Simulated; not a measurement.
## Gradients around a point defect in LiH with Cd replacing Li

Defect: Cd replacing Li, cell charge +1, 54 atoms; a supercell of LiH (rock salt type, Fm-3m) built from a Materials Project structure (computed, not necessarily an observed phase), with all atoms left at the host's positions.

Space group Fm-3m (No. 225); a = 12.0517 Å.

| site | Wyckoff | site symmetry | x | y | z |
| --- | --- | --- | --- | --- | --- |
| Cd | 4a | m-3m | 0.0000 | 0.0000 | 0.0000 |
| Li2 | 48h | m.m2 | 0.1667 | 0.1667 | 0.0000 |
| Li5 | 32f | .3m | 0.3333 | 0.1667 | 0.1667 |
| Li15 | 24e | 4m.m | 0.5000 | 0.5000 | 0.3333 |
| H28 | 32f | .3m | 0.1667 | 0.1667 | 0.1667 |
| H30 | 24e | 4m.m | 0.5000 | 0.5000 | 0.1667 |
| H32 | 48i | m.m2 | 0.5000 | 0.3333 | 0.3333 |
| H41 | 4b | m-3m | 0.5000 | 0.5000 | 0.5000 |

One atom of each set is listed; the run and its k-mesh use a cell of 54 atoms with edges of 8.52, 8.52, 8.52 Å.

The numbers come from a DFT calculation (PBE, plane waves and PAW, scalar-relativistic, 420 eV cutoff, Γ-centred 3×3×3 k-points, Fermi–Dirac smearing 0.01 eV, cell charge +1).

C_Q = eQV_zz/h, which is 24.18 MHz for Q = 1 b and V_zz = 10²¹ V/m²; η = (V_xx − V_yy)/V_zz.

Moments used: Q(2H) = 2.858 mb; Q(7Li) = -40.10 mb. A dash for C_Q marks nuclei without such a moment.

**Question.** What gradients do the nuclei at and around the defect feel?

**Answer.** The run is not spin-polarised.

```csv
site,atoms alike,distance (Å),to the next image (Å),V_zz (10²¹ V/m²),η,C_Q (MHz)
Cd,1,0.00,8.52,0.00,–,–
H30,6,2.01,7.24,0.16,0.00,0.011
Li2,12,2.84,5.68,-0.050,0.76,0.049
H28,8,3.48,6.03,0.010,0.00,0.001
Li15,6,4.02,6.35,0.045,0.00,-0.044
H32,12,4.49,4.49,0.005,0.39,0.000
Li5,8,4.92,4.92,<0.005,–,≈0
H41,1,6.03,6.03,0.00,–,0
```

In the pure host every site is cubic and has no gradient, so all of these come from the defect and its images; values under about 0.05 can also be numerical noise.

The impurity has 6 H at 2.01 Å.

The defect repeats with the cell of 54 atoms, so it feels its images. H32, Li5 and H41 lie about as near to a second image as to the first, so V_zz and η there (zeros too) aren't those beside a lone defect. A uniform background compensates the cell's charge. Without spin–orbit coupling (the program notes it for Cd) the gradients can shift by some per cent, and by up to a factor of two, as the program warns. The neighbours have not yet relaxed around the defect (largest force 0.41 eV/Å), and relaxing can change the values around it severalfold.

Time and hardware: the run behind this (54 atoms in its input) took 28 s on one thread of Intel Xeon Platinum 8259CL (Skylake/Cascade Lake). Command: `dft run input.yaml --threads 1 --pin off --max-ram 2560MiB --backend cpu --events-out ev --progress --plain --runs-dir out`. The machine was shared, and the program was a development build.
